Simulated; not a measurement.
## AlAs: computed properties

Computed with DFT PBE, scalar-relativistic, plane waves, PAW.

Plane waves to 420 eV, a k mesh through Γ of 9×9×4 on the computed 4-atom cell and Gaussian smearing (0.02 eV); no spin polarisation.

The structure is relaxed at this level of theory with its symmetry kept. This wurtzite form isn't the usual stable structure of the compound.

```cif
data_structure
_symmetry_space_group_name_H-M 'P 1'
_symmetry_Int_Tables_number 1
_cell_length_a 4.0417
_cell_length_b 4.0417
_cell_length_c 6.6409
_cell_angle_alpha 90.000
_cell_angle_beta 90.000
_cell_angle_gamma 120.000
_cell_volume 93.95
loop_
_atom_site_label
_atom_site_type_symbol
_atom_site_fract_x
_atom_site_fract_y
_atom_site_fract_z
_atom_site_occupancy
Al1 Al 0.33333 0.66667 0.00069 1
Al2 Al 0.66667 0.33333 0.50069 1
As1 As 0.33333 0.66667 0.37531 1
As2 As 0.66667 0.33333 0.87531 1
```

| Property | Result |
| --- | --- |
| Space group | P6_3mc (No. 186) |
| Volume per atom | 23.49 Å³ |
| Formation energy from the elements' standard states (uncorrected) | -0.482 eV/atom |
| Kohn–Sham band gap | 1.69 eV, direct at Γ |
| Löwdin character of the top 1 eV of the valence band | As 4p 80 %, Al 3p 18 % |
| Löwdin character of the lowest 1 eV of the conduction band | Al 3p 41 %, Al 3s 23 %, As 4s 13 %, As 4p 12 %, unprojected 11 % |
| Electron masses at the edge by Cartesian direction of the standard setting (m_e; degenerate bands sorted by energy; no spin-orbit coupling) | x: 0.13; y: 0.13; z: 1.0 |
| Hole masses at the edge by Cartesian direction of the standard setting (m_e; degenerate bands sorted by energy; no spin-orbit coupling) | x: 1.4, 0.11; y: 1.4, 0.11; z: 1.2, 1.2 |
| Bulk modulus | 67 GPa |
| Its pressure derivative | 4.3 |
| Electronic dielectric constant xx, yy, zz of the standard setting (independent particles) | 9.9, 9.9, 10.3 |
| Bader charges (e) | Al (2 in the cell) 1.95, As (2 in the cell) -1.95 |

An odd mesh misses points on the zone edge, so a gap read on it can be too wide.

Run times: 13 of the runs behind this needed 1.9 s to 2.4 min of wall time each (median 15 s), on one thread of Arm Neoverse V2 (where recorded). Of these: PBE fixed-volume relaxation (7 runs), 10 to 18 s each; PBE cell relaxation, 24 s; PBE single point, 60 s. Launch command of the longest: `dft run input.yaml --threads 1 --pin off --max-ram 2560MiB --backend cpu --events-out ev --progress --plain --runs-dir out`. The times give a sense of scale, and aren't a controlled comparison. Some hosts were shared, so the times are rough. The program was a development build.
